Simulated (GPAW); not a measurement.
## ZrPbO3 in GPAW: convergence with smearing width (eV)

Input of the first run (smearing width (eV) 0.5); the others differ in this setting and in those tied to it:

The input run.py:

```python
from ase.dft.bandgap import bandgap
from ase.io import read, write
from ase.units import GPa
from gpaw import GPAW, PW

atoms = read('ZrPbO3.xyz')

calc = GPAW(mode=PW(800),
            xc='RPBE',
            kpts={'size': (5, 5, 5), 'gamma': True},
            occupations={'name': 'fermi-dirac', 'width': 0.5},
            nbands=38,
            convergence={'density': 1e-05, 'energy': 1e-05},
            maxiter=100,
            txt='gpaw.txt')
atoms.calc = calc
energy = atoms.get_potential_energy()
forces = atoms.get_forces()
stress = atoms.get_stress()
calc.write('gs.gpw')
write('result.traj', atoms)
print(f'Energy: {energy:.6f} eV')
print('Forces (eV/A):')
print(forces.round(4))
print('Stress (GPa):', (stress / GPa).round(3))
print('Fermi level:', round(calc.get_fermi_level(), 4), 'eV')
print(f'Gap: {bandgap(calc)[0]:.4f} eV, direct: {bandgap(calc, direct=True)[0]:.4f} eV')
```

Contents of ZrPbO3.xyz:

```xyz
5
Lattice="4.2089330000 0.0000000000 0.0000000000 0.0000000000 4.2089330000 0.0000000000 0.0000000000 0.0000000000 4.2089330000" Properties=species:S:1:pos:R:3 pbc="T T T"
Pb     2.1044665000      2.1044665000      2.1044665000
Zr     0.0000000000      0.0000000000      0.0000000000
O      0.0000000000      2.1044665000      0.0000000000
O      0.0000000000      0.0000000000      2.1044665000
O      2.1044665000      0.0000000000      0.0000000000
```

Potentials or basis: the program's PAW data sets (release 1.2.1) made for this functional, pw.

Run with:

```bash
$ OMP_NUM_THREADS=1 python run.py
```

The cell is a database's computed one.

Hardware: 1 thread of Arm Neoverse V1 (shared host).

The values tried are 0.5, 0.3, 0.2, 0.15, 0.1, 0.05, 0.025, 0.01, loosest first. From which on does the pressure stay within 0.1 GPa of the tightest run that finished?

From 0.3 on.

| smearing width (eV) | energy less the tightest run, at zero smearing (meV/atom) | pressure (GPa) | gap on the mesh (eV) | SCF cycles | CPU time (s) | peak memory (GiB) |
| --- | --- | --- | --- | --- | --- | --- |
| 0.5 | 23.04 | 0.93 | 2.897 | 11 | 31 | 0.21 |
| 0.3 | 1.82 | 0.34 | 2.847 | 11 | 31 | 0.21 |
| 0.2 | 0.10 | 0.30 | 2.842 | 11 | 31 | 0.21 |
| 0.15 | 0.01 | 0.29 | 2.842 | 11 | 31 | 0.21 |
| 0.1 | 0.00 | 0.29 | 2.842 | 11 | 31 | 0.21 |
| 0.05 | 0.00 | 0.29 | 2.842 | 11 | 31 | 0.21 |
| 0.025 | 0.00 | 0.29 | 2.842 | 11 | 31 | 0.21 |
| 0.01 | 0.00 | 0.29 | 2.842 | 11 | 31 | 0.21 |

Against the tightest run, the energy stays within 1 meV/atom from 0.2 on; the gap on the mesh stays within 0.01 eV from 0.3 on. The tightest run that finished is the yardstick and may itself not be fully converged.

Caveat, for the tightest run too: spin-orbit coupling is left out, which as a rule narrows the gap of such compounds by several tenths of an eV; an odd mesh through Γ misses points on the zone boundary, where band edges often lie.
